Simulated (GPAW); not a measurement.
Crystal: CrSBr.

```xyz
6
Lattice="3.5405 0.0000 0.0000 0.0000 4.7555 0.0000 0.0000 0.0000 8.3940" Properties=species:S:1:pos:R:3 pbc="T T T"
Br    1.7702    2.3777    2.8040
Br    0.0000    0.0000    5.5901
Cr    0.0000    2.3777    1.0178
Cr    1.7702    0.0000    7.3762
S     0.0000    0.0000    0.5918
S     1.7702    2.3777    7.8023
```

The cell is a database's computed one.

Base run:

- Program: GPAW 26.7.0
- Functional: PBEsol
- Potentials or basis: PAW data sets generated in the run's folder for this functional
- Cutoff: 600 eV
- Basis: pw
- k mesh: 5 × 4 × 2
- Occupations: fermi-dirac, width 0.05 eV
- Spin: collinear spin, ferromagnetic start
- Starting moments: [0.0, 0.0, 3.0, 3.0, 0.0, 0.0] μB

Its results: band gap on the k mesh 0.22 eV, direct; pressure -2.5 GPa; net moment 6.00 μB per cell; site moments Br +0.00; Cr +2.78; S -0.10 μB; largest force 0.290 eV/Å.

Q: The run is repeated on the same cell with these changes: functional from PBEsol to LDA; potentials or basis from PAW data sets generated in the run's folder for this functional to the program's PAW data sets (release 1.2.1) made for this functional. What comes out?

A: Band gap on the k mesh 0.08 eV, direct; pressure -5.3 GPa; net moment 6.00 μB per cell; site moments Br +0.01; Cr +2.75; S -0.09 μB; largest force 0.492 eV/Å.

Caveats: only a ferromagnetic start was run, and an antiferromagnetic order may lie lower in energy.

Not every run made on this cell is shown here.

Wall times with 6 atoms in the input: PBEsol band structure, 15 min; LDA band structure, 15 min. They ran on one thread of Arm Neoverse V1. The times give a sense of scale, and aren't a controlled comparison. The hosts were shared, so the times are rough.
